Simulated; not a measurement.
## KScO₂: all-electron results

```yaml
crystal:
  lattice:
    - [1.61061, 0.92989, 6.10781]
    - [-1.61061, 0.92989, 6.10781]
    - [0.00000, -1.85978, 6.10781]
  atoms:
    - { symbol: K, position: [0.00000, 0.00000, 0.00000] }
    - { symbol: Sc, position: [0.50000, 0.50000, 0.50000] }
    - { symbol: O, position: [0.77383, 0.77383, 0.77383] }
    - { symbol: O, position: [0.22617, 0.22617, 0.22617] }
```

Atom numbers follow the list: K1, Sc2, O3, O4.

Conventional cell: a = 3.221 Å, b = 3.221 Å, c = 18.323 Å, α = 90.00°, β = 90.00°, γ = 120.00°. K (atom 1) is surrounded by 6 O at 2.70 Å. Around Sc (atom 2) lie 6 O at 2.16 Å. O (atom 3) has 3 Sc at 2.16 Å as nearest neighbours.

Structure from Materials Project entry mp-8188 (possibly hypothetical), not relaxed further.

All numbers are computed: DFT, LDA, all-electron LAPW, scalar-relativistic; DFT, LDA, PAW with the program's default frozen-core files, scalar-relativistic.

For LAPW: a Γ-centred 11×11×11 k mesh, Fermi–Dirac smearing of 0.02 eV, basis error target 0.5 meV/atom, no spin polarisation. PAW takes a cutoff of 420 eV at this cell (files made with PBE, cores remade for this functional). The runs share mesh, smearing and spin set-up. Values come from LAPW unless marked.

```
Pressure at this cell                                                                                                  : -6.95 GPa
Band gap                                                                                                               : 3.51 eV, indirect from Γ to F (0.5, 0, 0.5)
Stress xx, yy, zz (compression positive)                                                                               : -6.92, -6.92, -7.00 GPa
Largest force                                                                                                          : 0.264 eV/Å on O3
Smallest direct gap on the path                                                                                        : 3.99 eV
Löwdin charges (with 0.18 e of the cell spilling out of the atomic basis, so their sizes and signs hang on that basis) : K1 0.81, Sc2 1.10, O3 -0.87 e
Bader charges (from the PAW run)                                                                                       : K1 +0.77, Sc2 +1.95, O3 -1.36 e
Volume per atom                                                                                                        : 92.6 bohr³
```

Cost: of two timed runs behind this (inputs of 4 atoms), the shorter took 33 s of wall time and the longer 1.8 min, on one thread (processor not recorded). The program was a development build.
